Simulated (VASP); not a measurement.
# Cu2O (Cuprite) (Pn-3m) in VASP: notebook, part 2 of 2

VASP 6.6.1. Earlier steps stand in the parts before.

**4. Band structure, LDA**

Contents of INCAR:

```
SYSTEM = Cu2O
PREC = Accurate
ENCUT = 520
EDIFF = 1E-6
ISMEAR = -1
SIGMA = 0.05
LREAL = .FALSE.
LASPH = .TRUE.
NELM = 80
ALGO = Fast
ISIF = 2
LWAVE = .FALSE.
LCHARG = .FALSE.
LMAXMIX = 4
GGA = CA
```

Contents of KPOINTS:

```
Automatic mesh
0
G
  6 6 6
  0 0 0
```

Contents of POSCAR:

```
Cu2O
1.0
    4.2600000000      0.0000000000      0.0000000000
    0.0000000000      4.2600000000      0.0000000000
    0.0000000000      0.0000000000      4.2600000000
Cu O
4 2
Direct
    0.7500000000      0.2500000000      0.7500000000
    0.7500000000      0.7500000000      0.2500000000
    0.2500000000      0.7500000000      0.7500000000
    0.2500000000      0.2500000000      0.2500000000
    0.5000000000      0.5000000000      0.5000000000
    0.0000000000      0.0000000000      0.0000000000
```

Contents of KPOINTS_OPT:

```
path GXMGRX,MR
20
line-mode
reciprocal
 0.0000000000  0.0000000000  0.0000000000  G
 0.0000000000  0.5000000000  0.0000000000  X

 0.0000000000  0.5000000000  0.0000000000  X
 0.5000000000  0.5000000000  0.0000000000  M

 0.5000000000  0.5000000000  0.0000000000  M
 0.0000000000  0.0000000000  0.0000000000  G

 0.0000000000  0.0000000000  0.0000000000  G
 0.5000000000  0.5000000000  0.5000000000  R

 0.5000000000  0.5000000000  0.5000000000  R
 0.0000000000  0.5000000000  0.0000000000  X

 0.5000000000  0.5000000000  0.0000000000  M
 0.5000000000  0.5000000000  0.5000000000  R
```

Potentials or basis: VASP PAW LDA potentials, release 64 (Cu, O).

Started as:

```sh
$ cat potpaw_LDA.64/Cu/POTCAR potpaw_LDA.64/O/POTCAR > POTCAR
$ mpirun -np 1 vasp_std > vasp.out
```

OUTCAR:

```text
SYSTEM = Cu2O
   PREC = Accurate
   ENCUT = 520
   EDIFF = 1E-6
   ISMEAR = -1
   LREAL = .FALSE.
   LASPH = .TRUE.
   NELM = 80
   ISIF = 2
   GGA = CA

 ion  position               nearest neighbor table
   1  0.750  0.250  0.750-   5 1.84   6 1.84
   2  0.750  0.750  0.250-   5 1.84   6 1.84
   3  0.250  0.750  0.750-   5 1.84   6 1.84
   4  0.250  0.250  0.250-   5 1.84   6 1.84
   5  0.500  0.500  0.500-   1 1.84   2 1.84   3 1.84   4 1.84
   6  0.000  0.000  0.000-   1 1.84   2 1.84   3 1.84   4 1.84
[... 923 lines left out ...]
  -------------------------------------------------------------------------------------
  Total       -3.5780910     -3.5780910     -3.5780910     -0.0000000      0.0000000      0.0000000
  in kB      -74.1537591    -74.1537591    -74.1537591     -0.0000000      0.0000000      0.0000000
  external PRESSURE =     -74.1537591 kB  Pullay stress =       0.0000000 kB

 VOLUME and BASIS-vectors are now :
 -----------------------------------------------------------------------------
  energy-cutoff  :      520.00
  volume of cell :       77.31
      direct lattice vectors                 reciprocal lattice vectors
     4.260000000  0.000000000  0.000000000     0.234741784  0.000000000  0.000000000
     0.000000000  4.260000000  0.000000000     0.000000000  0.234741784  0.000000000
     0.000000000  0.000000000  4.260000000     0.000000000  0.000000000  0.234741784

 POSITION                                       TOTAL-FORCE (eV/Angst)
 -----------------------------------------------------------------------------------
      3.19500      1.06500      3.19500        -0.000000     -0.000000     -0.000000
      3.19500      3.19500      1.06500         0.000000      0.000000     -0.000000
      1.06500      3.19500      3.19500         0.000000     -0.000000      0.000000
      1.06500      1.06500      1.06500        -0.000000      0.000000      0.000000
      2.13000      2.13000      2.13000         0.000000      0.000000      0.000000
      0.00000      0.00000      0.00000         0.000000      0.000000      0.000000
 -----------------------------------------------------------------------------------
    total drift:                               -0.000000      0.000000      0.000000

  FREE ENERGIE OF THE ION-ELECTRON SYSTEM (eV)
  ---------------------------------------------------
  free  energy   TOTEN  =       -32.4937905461 eV

  energy  without entropy=      -32.4937147762  energy(sigma->0) =      -32.49375266
```

Results:

```
Free energy             : -32.4938 eV
Pressure                : -7.4 GPa
Band gap on the k mesh  : 0.55 eV, direct
Band gap along the path : 0.55 eV, direct
```

Levels at the corners of the path, in eV from the valence-band top:
| point | band 25 | band 26 | band 27 | band 28 | band 29 | band 30 | band 31 | band 32 |
| --- | --- | --- | --- | --- | --- | --- | --- | --- |
| Γ | -1.57 | 0.00 | 0.00 | 0.00 | 0.55 | 1.24 | 1.24 | 7.90 |
| X | -1.18 | -1.18 | -0.41 | -0.41 | 2.28 | 2.28 | 4.24 | 4.24 |
| X | -1.18 | -1.18 | -0.41 | -0.41 | 2.28 | 2.28 | 4.24 | 4.24 |
| M | -1.20 | -1.20 | -0.66 | -0.66 | 1.92 | 1.92 | 3.86 | 3.86 |
| M | -1.20 | -1.20 | -0.66 | -0.66 | 1.92 | 1.92 | 3.86 | 3.86 |
| Γ | -1.57 | 0.00 | 0.00 | 0.00 | 0.55 | 1.24 | 1.24 | 7.90 |
| Γ | -1.57 | 0.00 | 0.00 | 0.00 | 0.55 | 1.24 | 1.24 | 7.90 |
| R | -1.03 | -0.57 | -0.57 | -0.57 | 2.46 | 2.46 | 2.46 | 4.87 |
| R | -1.03 | -0.57 | -0.57 | -0.57 | 2.46 | 2.46 | 2.46 | 4.87 |
| X | -1.18 | -1.18 | -0.41 | -0.41 | 2.28 | 2.28 | 4.24 | 4.24 |
| M | -1.20 | -1.20 | -0.66 | -0.66 | 1.92 | 1.92 | 3.86 | 3.86 |
| R | -1.03 | -0.57 | -0.57 | -0.57 | 2.46 | 2.46 | 2.46 | 4.87 |

**5. Overview**

| level | potentials or basis | cutoff (eV) | gap on the mesh (eV) |
| --- | --- | --- | --- |
| PBE | VASP PAW PBE potentials, release 64 (Cu_GW, O_GW) | 550 | 0.54 |
| PBE | VASP PAW PBE potentials, release 64 (Cu, O) | 520 | 0.54 |
| LDA | VASP PAW LDA potentials, release 64 (Cu, O) | 520 | 0.55 |

Alike in all rows: task band structure; no spin polarisation; cell as given; k mesh 6 × 6 × 6; smearing fermi-dirac 0.05 eV.

Absolute energies hang on the potentials; compare differences alone.

**6. How close it comes**

Step 2. A measured gap of Cu2O is 2.17 eV (direct; quoted in “Importance of surface oxygen vacancies for ultrafast hot carrier relaxation and transport in Cu2O”, 2021, arxiv:2103.03167); the calculated 0.54 eV misses it by -1.63 eV. So large a miss can be the level of theory's own, or it may mean another phase, state or a wrong row. The value is that of PBE, without temperature or zero-point motion. Semilocal functionals fall short of measured gaps as a rule.

Step 3. Against the measured gap of Cu2O, 2.17 eV (direct; quoted in “Importance of surface oxygen vacancies for ultrafast hot carrier relaxation and transport in Cu2O”, 2021, arxiv:2103.03167), the calculated 0.54 eV is off by -1.63 eV. So large a miss can be the level of theory's own, or it may mean another phase, state or a wrong row. The value is that of PBE, without temperature or zero-point motion. Semilocal functionals fall short of measured gaps as a rule.

Step 4. Measured gap of Cu2O: 2.17 eV (direct; quoted in “Importance of surface oxygen vacancies for ultrafast hot carrier relaxation and transport in Cu2O”, 2021, arxiv:2103.03167). This calculation gives 0.55 eV (-1.62 eV). So large a miss can be the level of theory's own, or it may mean another phase, state or a wrong row. The value is that of LDA, without temperature or zero-point motion. Semilocal functionals fall short of measured gaps as a rule.
